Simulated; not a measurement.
**Work and stress of cleavage in SiO₂**

Theory: DFT LDA, scalar-relativistic, plane waves, PAW. The runs took a 420 eV cutoff, a Γ-centred 5×5×2 mesh and Gaussian smearing (0.05 eV). No spin polarisation. Energies are free energies at this smearing, counted from the undisturbed cell; pressure is positive in compression.

Reference structure (relaxed at this level; this form isn't the usual structure):

```
CELL_PARAMETERS angstrom
-5.03870 0.00000 0.00000
-2.51935 -4.36364 0.00000
0.00000 0.00000 11.04971
ATOMIC_POSITIONS crystal
Si 0.50000 0.50000 0.87502
Si 0.50000 0.50000 0.37502
Si 0.00000 0.50000 0.04168
Si 0.00000 0.50000 0.54168
Si 0.50000 0.00000 0.70835
Si 0.50000 0.00000 0.20835
O 0.20780 0.20780 0.12502
O 0.20780 0.20780 0.62502
O 0.79220 0.41561 0.95835
O 0.79220 0.41561 0.45835
O 0.41561 0.79220 0.79168
O 0.41561 0.79220 0.29168
O 0.79220 0.79220 0.12502
O 0.79220 0.79220 0.62502
O 0.20780 0.58439 0.95835
O 0.20780 0.58439 0.45835
O 0.58439 0.20780 0.79168
O 0.58439 0.20780 0.29168
```

The cut lies on the cell's a–b face, a (0 0 1) plane (indices in the standard cell, whose axes needn't be the Cartesian ones shown) of area 21.99 Å², between layers 0.92 Å apart. Vector c is lengthened by d along the normal with the atoms' Cartesian places fixed: one unrelaxed cut a cell. The traction is positive where the two halves pull on each other.

| d (Å) | energy (J/m²) | traction (GPa) |
| --- | --- | --- |
| -0.30 | 1.08 | -73.1 |
| -0.15 | 0.26 | -35.7 |
| 0.00 | 0.00 | 0.0 |
| 0.25 | 0.60 | 43.8 |
| 0.50 | 2.00 | 64.7 |
| 0.75 | 3.68 | 67.6 |
| 1.00 | 5.28 | 58.5 |
| 1.50 | 7.12 | 19.2 |
| 2.00 | 7.70 | 6.8 |
| 3.00 | 8.04 | 1.5 |
| 4.50 | 8.14 | 0.3 |
| 6.00 | 8.18 | 0.2 |

**Question.** What are the work of separation and the cleavage stress, and do they fit the universal binding curve?

**Answer.** The energy levels off near W ≈ 8.18 J/m² (the traction is down to 0.2 GPa), the energy of the two unrelaxed faces, 4.09 J/m² each on average. The largest sampled traction is 67.6 GPa at d = 0.75 Å, and a parabola through it and its two neighbours peaks at σ_max ≈ 68.0 GPa, d ≈ 0.69 Å. The curve E = W[1 − (1 + d/ℓ)exp(−d/ℓ)] peaks in traction at d = ℓ with σ_max = W/(eℓ); with 1 J/m² per Å = 10 GPa this W and σ_max give ℓ = 0.44 Å. A parabola through that curve at the same three d peaks at 0.00 Å, against 0.69 Å here, so the traction peaks further out than on that curve. The cut parts unlike faces (O and Si); in an ionic crystal that makes them polar, and the energy then depends on the thickness of the slab. The opened faces are metallic here, and spin polarisation, left out, could lower W. Real crystals break at far lower stress, because cracks concentrate it, and on the plane of lowest W, which needn't be this one.

The cut is rigid; relaxing the faces lowers these energies and usually the stresses.

The gap closes along the scan, which can put kinks into the curve.

Cost: 12 runs of about 3.5 core-minutes in all, on AMD EPYC 9R45 (Zen 5) (shared hosts).